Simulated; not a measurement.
**Ir₂P: pressure against volume**

Ir₂P, Fm-3m, a = 5.533 Å. The structure is a COD entry; whether it is the stable form wasn't checked. The program: PBEsol, PAW, 420 eV, Γ-centred 14×14×14 mesh on 3 atoms, Gaussian smearing 0.10 eV; no spin polarisation. Symmetry fixes shape and atoms, so the cell is only scaled; pressure is positive in compression.

```
V (Å³/atom) P (GPa)
     12.420        ?
     12.843    36.18
     13.266    21.95
     13.690    10.01
     14.113     0.00
     14.537    -8.39
     14.960   -15.40
     15.525   -22.96
```

Question: Take V0 = 14.113 Å³/atom, fit the third-order Birch–Murnaghan form to the other rows, and predict the missing pressure.

Answer: With the Eulerian strain f = ½[(V0/V)^(2/3) − 1] and y = P/[3f(1 + 2f)^(5/2)], the form is the line y = B0 + 1.5 B0 (B0′ − 4) f. Rows (f, y): 0.03244, 317.7; 0.02106, 313.4; 0.01025, 309.4; -0.00977, 300.7; -0.01906, 296.8; -0.03080, 291.3. Means f = 0.0006867, y = 304.88; Σ(Δf)² = 0.003005, ΣΔfΔy = 1.255; the slope is their ratio. y = 304.6 + 417.5 f GPa, so B0 = 304.6 GPa and B0′ = 4 + 2 × (417.5)/(3 × 304.6) = 4.91. At V = 12.420, f = 0.04446, y = 323.16 and P = 53.33 GPa. The run gave 53.16 GPa, so the fit is 0.17 GPa too high, a small miss on the scale of the series.

Spin–orbit coupling is left out, which can shift energies with elements as heavy as these.

Wall time of the runs with 3 atoms in the input, where recorded: PBEsol single point (7 runs), 4.6 to 6.6 s each on one thread of Arm Neoverse V2; PBEsol cell relaxation, 11 s on 4 threads of Arm Neoverse N1. The times give a sense of scale, and aren't a controlled comparison. The hosts were shared, and the program was a development build.
